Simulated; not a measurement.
## Defects on O sites of BaTiO3

Host: BaTiO3 (cubic perovskite type, Pm-3m), a cell from the COD. Each run holds one defect in a supercell and relaxes the ions at the host's lattice; DFT with the program (plane waves and PAW, scalar-relativistic, PBE). Charged cells have a uniform background.

Problem. How do the neighbours respond to each defect?

Solution. 

| defect | cell charge | atoms in the cell | neighbours in the host (Å) | after relaxing (Å) | change (%) | gap on the mesh (eV) | absolute moment (μB) |
| --- | --- | --- | --- | --- | --- | --- | --- |
| H for O | 0 | 20 | 2 Ti at 2.00 | 2.10 | +4.7 | none | 0.4 |
| N for O | 0 | 40 | 2 Ti at 2.00 | 2.01 | +0.2 | none | 1.2 |
| F for O | 0 | 40 | 2 Ti at 2.00 | 2.12 | +6.1 | none | 0.0 |
| S for O | 0 | 20 | 2 Ti at 2.00 | 2.17 | +8.5 | 1.2 | run without spin |
| Cl for O | +1 | 20 | 2 Ti at 2.00 | 2.21 | +10.4 | 1.6 | run without spin |
| As for O | -1 | 40 | 2 Ti at 2.00 | 2.19 | +9.2 | 0.2 | run without spin |

The neighbours move outwards for H for O, F for O, S for O, Cl for O (+1) and As for O (-1). The widest shell is that of Cl for O (+1) (+10.4 %), the tightest that of N for O (+0.2 %). Over the substituted atoms the rank correlation of the mean distance with the covalent radius of the new atom is 0.66; the charge of the cells differs too.

The perfect cells hold 20 to 40 atoms, so the defects feel their images, and rows with different cells compare less closely. No gap above 0.1 eV remains in the cells of H for O, N for O and F for O, so the state there may be spread over the cell or only partly filled; the count of electrons, a small gap of the host in PBE or the small cell can cause that. The calculated pressure of the neutral cells reaches 12 GPa. The atoms started on their sites, so minima off the site may be missed. Runs in which the defect rebuilt its surroundings (a neighbour moved by more than 0.75 Å, or the shell split) are left out, so the table shows the tamer cases. This high-symmetry form of BaTiO3 is unstable when cold, to polar off-centring of Ti, which the symmetry of the start holds back wholly or in part.

Timing: 6 timed runs behind this (inputs of 20 to 40 atoms) took 71 s to 5.8 min of wall time each (median 2.6 min), on 1 to 4 threads of various Arm Neoverse and Intel Xeon processors. Launch command of the longest: `dft run input.yaml --threads 4 --pin off --max-ram 8192MiB --backend cpu --events-out ev --progress --plain --runs-dir out`. The machines were shared, so the times are rough. The program was a development build.
